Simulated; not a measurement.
# NiTe (P6_3/mmc): one cell under locks on the spin (series 2), part 3 of 3

Task: run NiTe (P6_3/mmc) at one cell with the spin set up in several ways. Cell and atoms stay fixed.

DFT LDA+U (U = 6 eV, J = 0.7 eV on Ni d), plane waves, PAW. The steps go on from the part before.

## Step 4: Total moment locked, 4.00 μB per cell

The input, input.yaml:

```yaml
crystal:
  lattice:
    - [3.95699875, 0.0, 0.0]
    - [-3.95699876, 6.85372288, 0.0]
    - [0.0, 0.0, 5.35399979]
  atoms:
    - { symbol: Ni, position: [0.0, 0.0, 0.0], spin: 1.0 }
    - { symbol: Ni, position: [0.0, 0.0, 0.5], spin: 1.0 }
    - { symbol: Te, position: [0.3333333333, 0.3333333334, 0.25] }
    - { symbol: Te, position: [0.6666666667, 0.1666666666, 0.75] }
    - { symbol: Ni, position: [0.0, 0.5, 0.0], spin: 1.0 }
    - { symbol: Ni, position: [0.0, 0.5, 0.5], spin: 1.0 }
    - { symbol: Te, position: [0.3333333333, 0.8333333333, 0.25] }
    - { symbol: Te, position: [0.6666666667, 0.6666666666, 0.75] }
basis:
  ecutwfc: 420
  ecutrho_ratio: 4
kpoints:
  mp_grid: { grid: [6, 6, 4] }
hamiltonian:
  xc: lda
  hubbard:
    sites:
      - { site: 0, l: d, u: 6.0, j: 0.7 }
      - { site: 1, l: d, u: 6.0, j: 0.7 }
      - { site: 4, l: d, u: 6.0, j: 0.7 }
      - { site: 5, l: d, u: 6.0, j: 0.7 }
scf:
  occupations: { method: gaussian, width: 0.05 }
  lower_state_search: "off"
  max_iter: 150
output:
  forces: true
  stress: true
  eigenvalues: true
  populations: true
  hubbard:
    sites:
      - { site: 0, l: d }
      - { site: 1, l: d }
      - { site: 4, l: d }
      - { site: 5, l: d }
magnetization:
  spin_polarized: true
  initial_magnetization: 4.0
  spin_locking: { lock_magnetization: hard }
```

The lock stays on to the end, so the result is a constrained state.

The run is started by

```bash
dft run input.yaml --threads 4 --pin off --max-ram 6144MiB --backend cpu --events-out ev --progress --plain --runs-dir out
```

Output (excerpt; [...] marks lines left out):

```text
Warning: output.stress: scf.convergence.dr2_threshold = 1e-7 eV (the SCF's general default) is looser than the 8e-10 eV advised for a printed stress (1e-10 eV for each atom of the cell: 8). What an SCF threshold leaves in a stress goes as its square root, and in the free energy as the [...]
Warning: RAYON_NUM_THREADS=4 ignored (pool sized by the plan → 4); use --threads N
[...]
  Ni4 d_3D dn     Tr n = 4.1606  λ = 0.612 0.661 0.950 0.969 0.969  [yz 0.58 Eg(1.00)/Ag(1.00) | xz 0.60 Eg(1.00)/Bg(1.00) | z2 1.00 A1g(1.00)/Ag(1.00) | 2× xy 0.30 Eg(1.00)/Ag(0.50)]
  Ni5 d_3D: site group D3d (-3m); on the run's cell C2h (2/m)
  Ni5 d_3D up     Tr n = 4.8293  λ = 0.950 0.953 0.968 0.979 0.979  [2× xz 0.27 Eg(1.00)/Ag(0.50) | z2 1.00 A1g(1.00)/Ag(1.00) | 2× xy 0.27 Eg(1.00)/Ag(0.50)]
  Ni5 d_3D dn     Tr n = 4.1606  λ = 0.612 0.661 0.950 0.969 0.969  [yz 0.58 Eg(1.00)/Ag(1.00) | xz 0.60 Eg(1.00)/Bg(1.00) | z2 1.00 A1g(1.00)/Ag(1.00) | 2× xy 0.30 Eg(1.00)/Ag(0.50)]
  Tr n, λ and their labels are of the run-group-symmetrised matrices; stabiliser: 16 of 32 elements of G0×{1,Θ} (closed), max defect 3.1e-15 at τ = 1.9e-3
```

It took 35 s on 4 threads of Arm Neoverse V2, shared host; peak memory 1.3 GiB.

It ends with no gap, pressure -2.1 GPa, moments in spheres Ni 0.73; Te 0.14 μB, largest force component 0.01 eV/Å, 16 symmetry operations imposed.

How the shells are filled (orbitals counted by the eigenvalues of the occupation matrices):

| shell | channel | electrons | over 0.8 | 0.2 to 0.8 | under 0.2 |
| --- | --- | --- | --- | --- | --- |
| Ni 3d (atom 1) | up | 4.83 | 5 | 0 | 0 |
| Ni 3d (atom 1) | down | 4.16 | 3 | 2 | 0 |

## Step 5: No spin polarisation

input.yaml: that of step 4 with these lines changed.

```diff
@@ -6,8 +6,8 @@
   atoms:
-    - { symbol: Ni, position: [0.0, 0.0, 0.0], spin: 1.0 }
-    - { symbol: Ni, position: [0.0, 0.0, 0.5], spin: 1.0 }
+    - { symbol: Ni, position: [0.0, 0.0, 0.0] }
+    - { symbol: Ni, position: [0.0, 0.0, 0.5] }
     - { symbol: Te, position: [0.3333333333, 0.3333333334, 0.25] }
     - { symbol: Te, position: [0.6666666667, 0.1666666666, 0.75] }
-    - { symbol: Ni, position: [0.0, 0.5, 0.0], spin: 1.0 }
-    - { symbol: Ni, position: [0.0, 0.5, 0.5], spin: 1.0 }
+    - { symbol: Ni, position: [0.0, 0.5, 0.0] }
+    - { symbol: Ni, position: [0.0, 0.5, 0.5] }
     - { symbol: Te, position: [0.3333333333, 0.8333333333, 0.25] }
@@ -42,5 +42 @@
       - { site: 5, l: d }
-magnetization:
-  spin_polarized: true
-  initial_magnetization: 4.0
-  spin_locking: { lock_magnetization: hard }
```

The run is started by

```bash
dft run input.yaml --threads 4 --pin off --max-ram 6144MiB --backend cpu --events-out ev --progress --plain --runs-dir out
```

Output (excerpt; [...] marks lines left out):

```text
Warning: RAYON_NUM_THREADS=4 ignored (pool sized by the plan → 4); use --threads N
Ni: projections on atomic orbitals take those of the free atom [Ne] 3s2 3p6 3d8 4s2, of charge +0.00 (hamiltonian.pseudopotentials.projection_atoms); the dataset's partial waves leave at most 1.6e-6 of an orbital's norm unspanned inside its sphere
[...]
  Ni4 d_3D -      Tr n = 4.5600  λ = 0.844 0.844 0.942 0.965 0.965  [2× xz 0.28 Eg(1.00)/Ag(0.50) | z2 1.00 A1g(1.00)/Ag(1.00) | 2× xy 0.28 Eg(1.00)/Ag(0.50)]
  Ni5 d_3D: site group D3d (-3m); on the run's cell C2h (2/m)
  Ni5 d_3D -      Tr n = 4.5600  λ = 0.844 0.844 0.942 0.965 0.965  [2× xz 0.28 Eg(1.00)/Ag(0.50) | z2 1.00 A1g(1.00)/Ag(1.00) | 2× xy 0.28 Eg(1.00)/Ag(0.50)]
  Tr n, λ and their labels are of the run-group-symmetrised matrices; stabiliser: 32 of 32 elements of G0×{1,Θ} (closed), max defect 3.2e-15 at τ = 4.6e-4
```

Run time: 17 s. Hardware: 4 threads of Arm Neoverse V2, shared host; peak memory 1 GiB.

It ends with no gap, pressure -6.6 GPa, no moment over 0.05 μB in any sphere, largest force component 0.01 eV/Å, 16 symmetry operations imposed.

How the shells are filled (orbitals counted by the eigenvalues of the occupation matrices):

| shell | channel | electrons | over 0.8 | 0.2 to 0.8 | under 0.2 |
| --- | --- | --- | --- | --- | --- |
| Ni 3d (atom 1) | each spin | 4.56 | 5 | 0 | 0 |

## Step 6: Total moment locked at zero, no site moments, 0.00 μB per cell

input.yaml: that of step 5 with these lines changed.

```diff
@@ -42 +42,5 @@
       - { site: 5, l: d }
+magnetization:
+  spin_polarized: true
+  initial_magnetization: 0.0
+  spin_locking: { lock_magnetization: hard }
```

The lock stays on to the end, so the result is a constrained state.

The run is started by

```bash
dft run input.yaml --threads 4 --pin off --max-ram 6144MiB --backend cpu --events-out ev --progress --plain --runs-dir out
```

Output (excerpt; [...] marks lines left out):

```text
Warning: output.stress: scf.convergence.dr2_threshold = 1e-7 eV (the SCF's general default) is looser than the 8e-10 eV advised for a printed stress (1e-10 eV for each atom of the cell: 8). What an SCF threshold leaves in a stress goes as its square root, and in the free energy as the [...]
Warning: RAYON_NUM_THREADS=4 ignored (pool sized by the plan → 4); use --threads N
[...]
  Ni4 d_3D dn     Tr n = 4.5600  λ = 0.844 0.844 0.942 0.965 0.965  [2× xz 0.28 Eg(1.00)/Ag(0.50) | z2 1.00 A1g(1.00)/Ag(1.00) | 2× xy 0.28 Eg(1.00)/Ag(0.50)]
  Ni5 d_3D: site group D3d (-3m); on the run's cell C2h (2/m)
  Ni5 d_3D up     Tr n = 4.5600  λ = 0.844 0.844 0.942 0.965 0.965  [2× xz 0.28 Eg(1.00)/Ag(0.50) | z2 1.00 A1g(1.00)/Ag(1.00) | 2× xy 0.28 Eg(1.00)/Ag(0.50)]
  Ni5 d_3D dn     Tr n = 4.5600  λ = 0.844 0.844 0.942 0.965 0.965  [2× xz 0.28 Eg(1.00)/Ag(0.50) | z2 1.00 A1g(1.00)/Ag(1.00) | 2× xy 0.28 Eg(1.00)/Ag(0.50)]
  Tr n, λ and their labels are of the run-group-symmetrised matrices; stabiliser: 32 of 32 elements of G0×{1,Θ} (closed), max defect 3.2e-15 at τ = 3.5e-4
```

Wall time 16 s (4 threads of Arm Neoverse V2, shared host); peak memory 1.2 GiB.

End state: no gap, pressure -6.6 GPa, no moment over 0.05 μB in any sphere, largest force component 0.01 eV/Å, 16 symmetry operations imposed.

The shells' filling, with natural orbitals sorted by occupation:

| shell | channel | electrons | over 0.8 | 0.2 to 0.8 | under 0.2 |
| --- | --- | --- | --- | --- | --- |
| Ni 3d (atom 1) | up | 4.56 | 5 | 0 | 0 |
| Ni 3d (atom 1) | down | 4.56 | 5 | 0 | 0 |

## Step 7: The states in order of energy

What follows sums up all 3 parts.

Energies count from the lowest free state and have the smearing extrapolated to zero.

| start | energy (meV/atom) | gap (eV) | pressure (GPa) | largest moment (μB) | SCF cycles | time |
| --- | --- | --- | --- | --- | --- | --- |
| antiferromagnetic start, free (earlier series) | 0.0 | metal | -5.4 | 0.33 | 34 | 95 s |
| no spin polarisation | 1.7 | metal | -6.6 | 0.00 | 12 | 17 s |
| total moment locked at zero, no site moments, 0.00 μB per cell [held] | 1.7 | metal | -6.6 | 0.00 | 11 | 16 s |
| total moment locked, 4.00 μB per cell [held] | 85.7 | metal | -2.1 | 0.73 | 15 | 35 s |
| total moment locked, 6.00 μB per cell [held] | 218.0 | metal | 3.2 | 1.05 | 28 | 79 s |
| total moment locked, 7.20 μB per cell [held] | 324.2 | metal | 6.9 | 1.22 | 28 | 79 s |

The one free run gives the zero. Without spin polarisation the energy is 2 meV/atom higher. The cheapest of the held states, «total moment locked at zero, no site moments, 0.00 μB per cell», lies +2 meV/atom from the lowest free state; part of that can come from another filling of the orbitals. The lowest state found need not be the ground state, and the geometry wasn't relaxed for any of them.
